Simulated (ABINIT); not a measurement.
# NbC (Niobocarbide) (Fm-3m) in ABINIT: equation of state with WC

Aim: the equation of state of NbC (Niobocarbide) with WC.

Program: ABINIT 10.8.3 (patched build). These are calculated values, not measurements. Logs are shortened: lines on timing, memory, paths and dates and some standing lists are left out, and cuts for length are marked. The log counts tension as positive stress, the text compression.

## (1) Starting point

The structure is cubic, space group Fm-3m (No. 225). Conventional cell: a = 4.469 Å, b = 4.469 Å, c = 4.469 Å, α = 90.00°, β = 90.00°, γ = 90.00°. Nb (site symmetry m-3m) has 6 C at 2.23 Å as nearest neighbours. C (site symmetry m-3m) is surrounded by 6 Nb at 2.23 Å.

## (2) Equation of state, WC

The input, run.abi:

```
ndtset 7
getwfk -1
scalecart1 3*0.9795861087
scalecart2 3*0.9864848297
scalecart3 3*0.9932883884
scalecart4 3*1.0000000000
scalecart5 3*1.0066227096
scalecart6 3*1.0131594038
scalecart7 3*1.0196128224

pp_dirpath "./"
pseudos "Nb.GGA_PBE-JTH.xml, C.GGA_PBE-JTH.xml"

acell 3.1601309158 3.1601309158 3.1601309158 Angstrom
rprim
     0.0000000000     0.7071067812     0.7071067812
     0.7071067812     0.0000000000     0.7071067812
     0.7071067812     0.7071067812     0.0000000000
ntypat 2
znucl 41 6
natom 2
typat 1 2
xred
     0.0000000000     0.0000000000     0.0000000000
     0.5000000000     0.5000000000     0.5000000000

ecut 625.861884 eV
pawecutdg 45.0
pawxcdev 0

kptopt 1
ngkpt 10 10 10
nshiftk 1
shiftk 0.0 0.0 0.0

ixc 23

nband 13
occopt 3
tsmear 0.00183747

nstep 100
tolvrs 1.0e-9

iomode 3
prtwf 1
prtden 0
prteig 0
prtebands 0
```

Potentials or basis: JTH PAW PBE v2.0.

Started as:

```console
abinit run.abi > log 2>&1
```

run.abo:

```text
.Version 10.8.3 of ABINIT
 DATASET    1 : space group Fm -3 m (#225); Bravais cF (face-center cubic)
================================================================================
 Values of the parameters that define the memory need for DATASET  1.
     intxc =       0    ionmov =       0      iscf =      17    lmnmax =      18
     lnmax =       6     mgfft =      27  mpssoang =       3    mqgrid =    3001
     natom =       2  nloc_mem =       2    nspden =       1   nspinor =       1
    nsppol =       1      nsym =      48    n1xccc =       1    ntypat =       2
    occopt =       3   xclevel =       2
       mpw =         763          nfft =       19683          nkpt =          47
 PAW method is used; the additional fine FFT grid is defined by:
   mgfftf=        36    nfftf =     46656
================================================================================
================================================================================
[... 71 lines left out ...]
 DATASET    7 : space group Fm -3 m (#225); Bravais cF (face-center cubic)
================================================================================
 Values of the parameters that define the memory need for DATASET  7.
     intxc =       0    ionmov =       0      iscf =      17    lmnmax =      18
     lnmax =       6     mgfft =      30  mpssoang =       3    mqgrid =    3001
     natom =       2  nloc_mem =       2    nspden =       1   nspinor =       1
    nsppol =       1      nsym =      48    n1xccc =       1    ntypat =       2
    occopt =       3   xclevel =       2
       mpw =         866          nfft =       27000          nkpt =          47
 PAW method is used; the additional fine FFT grid is defined by:
   mgfftf=        40    nfftf =     64000
================================================================================
================================================================================

--------------------------------------------------------------------------------
------------- Echo of variables that govern the present computation ------------
--------------------------------------------------------------------------------
 -outvars: echo values of preprocessed input variables --------
            acell      5.9717819529E+00  5.9717819529E+00  5.9717819529E+00 Bohr
              amu      9.29063800E+01  1.20110000E+01
             ecut      2.30000000E+01 Hartree
           getwfk          -1
              ixc          23
           jdtset        1    2    3    4    5    6    7
         kptrlatt       10    0    0      0   10    0      0    0   10
          kptrlen1     5.84987465E+01
          kptrlen2     5.89107230E+01
          kptrlen3     5.93170167E+01
          kptrlen4     5.97178195E+01
          kptrlen5     6.01133133E+01
          kptrlen6     6.05036704E+01
          kptrlen7     6.08890545E+01
            natom           2
            nband          13
           ndtset           7
            ngfft1         27      27      27
            ngfft2         27      27      27
            ngfft3         27      27      27
            ngfft4         27      27      27
            ngfft5         27      27      27
            ngfft6         30      30      30
            ngfft7         30      30      30
          ngfftdg1         36      36      36
          ngfftdg2         36      36      36
          ngfftdg3         36      36      36
          ngfftdg4         40      40      40
          ngfftdg5         40      40      40
          ngfftdg6         40      40      40
          ngfftdg7         40      40      40
             nkpt          47
            nstep         100
             nsym          48
           ntypat           2
           occopt           3
        pawecutdg      4.50000000E+01 Hartree
         pawxcdev           0
           prtden           0
        prtebands           0
           prteig           0
            rprim1     0.0000000000E+00  6.9267198023E-01  6.9267198023E-01
                       6.9267198023E-01  0.0000000000E+00  6.9267198023E-01
                       6.9267198023E-01  6.9267198023E-01  0.0000000000E+00
            rprim2     0.0000000000E+00  6.9755011263E-01  6.9755011263E-01
                       6.9755011263E-01  0.0000000000E+00  6.9755011263E-01
                       6.9755011263E-01  6.9755011263E-01  0.0000000000E+00
            rprim3     0.0000000000E+00  7.0236095512E-01  7.0236095512E-01
                       7.0236095512E-01  0.0000000000E+00  7.0236095512E-01
                       7.0236095512E-01  7.0236095512E-01  0.0000000000E+00
            rprim4     0.0000000000E+00  7.0710678120E-01  7.0710678120E-01
                       7.0710678120E-01  0.0000000000E+00  7.0710678120E-01
                       7.0710678120E-01  7.0710678120E-01  0.0000000000E+00
            rprim5     0.0000000000E+00  7.1178974407E-01  7.1178974407E-01
                       7.1178974407E-01  0.0000000000E+00  7.1178974407E-01
                       7.1178974407E-01  7.1178974407E-01  0.0000000000E+00
            rprim6     0.0000000000E+00  7.1641188486E-01  7.1641188486E-01
                       7.1641188486E-01  0.0000000000E+00  7.1641188486E-01
                       7.1641188486E-01  7.1641188486E-01  0.0000000000E+00
            rprim7     0.0000000000E+00  7.2097514092E-01  7.2097514092E-01
                       7.2097514092E-01  0.0000000000E+00  7.2097514092E-01
                       7.2097514092E-01  7.2097514092E-01  0.0000000000E+00
          spgroup         225
           tolvrs      1.00000000E-09
           tsmear      1.83747000E-03 Hartree
            typat      1  2
           useylm           1
           xangst1     0.0000000000E+00  0.0000000000E+00  0.0000000000E+00
                       2.1889341392E+00  2.1889341392E+00  2.1889341392E+00
           xangst2     0.0000000000E+00  0.0000000000E+00  0.0000000000E+00
                       2.2043496762E+00  2.2043496762E+00  2.2043496762E+00
           xangst3     0.0000000000E+00  0.0000000000E+00  0.0000000000E+00
                       2.2195525683E+00  2.2195525683E+00  2.2195525683E+00
           xangst4     0.0000000000E+00  0.0000000000E+00  0.0000000000E+00
                       2.2345500000E+00  2.2345500000E+00  2.2345500000E+00
           xangst5     0.0000000000E+00  0.0000000000E+00  0.0000000000E+00
                       2.2493487758E+00  2.2493487758E+00  2.2493487758E+00
           xangst6     0.0000000000E+00  0.0000000000E+00  0.0000000000E+00
                       2.2639553458E+00  2.2639553458E+00  2.2639553458E+00
           xangst7     0.0000000000E+00  0.0000000000E+00  0.0000000000E+00
                       2.2783758323E+00  2.2783758323E+00  2.2783758323E+00
            xcart1     0.0000000000E+00  0.0000000000E+00  0.0000000000E+00
                       4.1364860308E+00  4.1364860308E+00  4.1364860308E+00
            xcart2     0.0000000000E+00  0.0000000000E+00  0.0000000000E+00
                       4.1656171738E+00  4.1656171738E+00  4.1656171738E+00
            xcart3     0.0000000000E+00  0.0000000000E+00  0.0000000000E+00
                       4.1943464762E+00  4.1943464762E+00  4.1943464762E+00
            xcart4     0.0000000000E+00  0.0000000000E+00  0.0000000000E+00
                       4.2226875147E+00  4.2226875147E+00  4.2226875147E+00
            xcart5     0.0000000000E+00  0.0000000000E+00  0.0000000000E+00
                       4.2506531479E+00  4.2506531479E+00  4.2506531479E+00
            xcart6     0.0000000000E+00  0.0000000000E+00  0.0000000000E+00
                       4.2782555649E+00  4.2782555649E+00  4.2782555649E+00
            xcart7     0.0000000000E+00  0.0000000000E+00  0.0000000000E+00
                       4.3055063350E+00  4.3055063350E+00  4.3055063350E+00
             xred      0.0000000000E+00  0.0000000000E+00  0.0000000000E+00
                       5.0000000000E-01  5.0000000000E-01  5.0000000000E-01
            znucl       41.00000    6.00000

================================================================================

 chkinp: Checking input parameters for consistency, jdtset=   1.

 chkinp: Checking input parameters for consistency, jdtset=   2.
[... 40 lines left out ...]
 getcut: wavevector=  0.0000  0.0000  0.0000  ngfft=  36  36  36
         ecut(hartree)=     45.000   => boxcut(ratio)=   2.03791

--- Pseudopotential description ------------------------------------------------
- pspini: atom type   1  psp file is ./Nb.GGA_PBE-JTH.xml
 Pseudopotential format is: paw10
 basis_size (lnmax)=  6 (lmn_size= 18), orbitals=   0   0   1   1   2   2
 Spheres core radius: rc_sph= 2.22094190
 Shapefunction is BESSEL type: shapef(r,l)=aa(1,l)*jl(q(1,l)*r)+aa(2,l)*jl(q(2,l)*r)
 Radius for shape functions =  1.90969629
 Compensation charge density is not taken into account in XC energy/potential

- pspini: atom type   2  psp file is ./C.GGA_PBE-JTH.xml
 Pseudopotential format is: paw10
 basis_size (lnmax)=  4 (lmn_size=  8), orbitals=   0   0   1   1
 Spheres core radius: rc_sph= 1.50736703
 Shapefunction is SIN type: shapef(r)=[sin(pi*r/rshp)/(pi*r/rshp)]**2
 Radius for shape functions =  1.30052589
 Compensation charge density is not taken into account in XC energy/potential

   3.40575886E+02                                ecore*ucvol(ha*bohr**3)
--------------------------------------------------------------------------------

================================================================================

--- !BeginCycle
iteration_state: {dtset: 1, }
solver: {iscf: 17, nstep: 100, nline: 4, wfoptalg: 10, }
tolerances: {tolvrs: 1.00E-09, }
...
[... 1266 lines left out ...]
-Cartesian components of stress tensor (GPa)         [Pressure= -1.9038E+01 GPa]
- sigma(1 1)=  1.90377862E+01  sigma(3 2)=  0.00000000E+00
- sigma(2 2)=  1.90377862E+01  sigma(3 1)=  0.00000000E+00
- sigma(3 3)=  1.90377862E+01  sigma(2 1)=  0.00000000E+00

== END DATASET(S) ==============================================================
================================================================================

 -outvars: echo values of variables after computation  --------
            acell      5.9717819529E+00  5.9717819529E+00  5.9717819529E+00 Bohr
           etotal1    -6.3348789527E+01
           etotal2    -6.3350285635E+01
           etotal3    -6.3351008162E+01
           etotal4    -6.3351034391E+01
           etotal5    -6.3350432212E+01
           etotal6    -6.3349265271E+01
           etotal7    -6.3347593539E+01
            fcart1    -0.0000000000E+00 -0.0000000000E+00 -0.0000000000E+00
                      -0.0000000000E+00 -0.0000000000E+00 -0.0000000000E+00
            fcart2    -0.0000000000E+00 -0.0000000000E+00 -0.0000000000E+00
                      -0.0000000000E+00 -0.0000000000E+00 -0.0000000000E+00
            fcart3    -0.0000000000E+00 -0.0000000000E+00 -0.0000000000E+00
                      -0.0000000000E+00 -0.0000000000E+00 -0.0000000000E+00
            fcart4    -0.0000000000E+00 -0.0000000000E+00 -0.0000000000E+00
                      -0.0000000000E+00 -0.0000000000E+00 -0.0000000000E+00
            fcart5    -0.0000000000E+00 -0.0000000000E+00 -0.0000000000E+00
                      -0.0000000000E+00 -0.0000000000E+00 -0.0000000000E+00
[... 38 lines left out ...]
                       0.0000000000E+00  0.0000000000E+00  0.0000000000E+00
           xangst1     0.0000000000E+00  0.0000000000E+00  0.0000000000E+00
                       2.1889341392E+00  2.1889341392E+00  2.1889341392E+00
           xangst2     0.0000000000E+00  0.0000000000E+00  0.0000000000E+00
                       2.2043496762E+00  2.2043496762E+00  2.2043496762E+00
           xangst3     0.0000000000E+00  0.0000000000E+00  0.0000000000E+00
                       2.2195525683E+00  2.2195525683E+00  2.2195525683E+00
           xangst4     0.0000000000E+00  0.0000000000E+00  0.0000000000E+00
                       2.2345500000E+00  2.2345500000E+00  2.2345500000E+00
           xangst5     0.0000000000E+00  0.0000000000E+00  0.0000000000E+00
                       2.2493487758E+00  2.2493487758E+00  2.2493487758E+00
           xangst6     0.0000000000E+00  0.0000000000E+00  0.0000000000E+00
                       2.2639553458E+00  2.2639553458E+00  2.2639553458E+00
           xangst7     0.0000000000E+00  0.0000000000E+00  0.0000000000E+00
                       2.2783758323E+00  2.2783758323E+00  2.2783758323E+00
             xred      0.0000000000E+00  0.0000000000E+00  0.0000000000E+00
                       5.0000000000E-01  5.0000000000E-01  5.0000000000E-01
 Calculation completed.
```

Run time: 78 s. Hardware: 1 thread of Intel Xeon 6975P-C (Granite Rapids), shared host; peak memory 0.13 GiB.

What came out:

```
Equilibrium volume                      : 11.05 Å³/atom
Bulk modulus                            : 318 GPa
Pressure derivative of the bulk modulus : 4.2
```

Energy against volume, from the lowest point:
```
volume (Å³/atom)  energy (meV/atom)
          10.488              30.54
          10.711              10.19
          10.934               0.36
          11.158               0.00
          11.381               8.19
          11.604              24.07
          11.827              46.82
```

Caveat: pressures at fixed basis lie under the slope of the energies; the PAW data sets were made with another functional, which shifts forces and pressure a little.
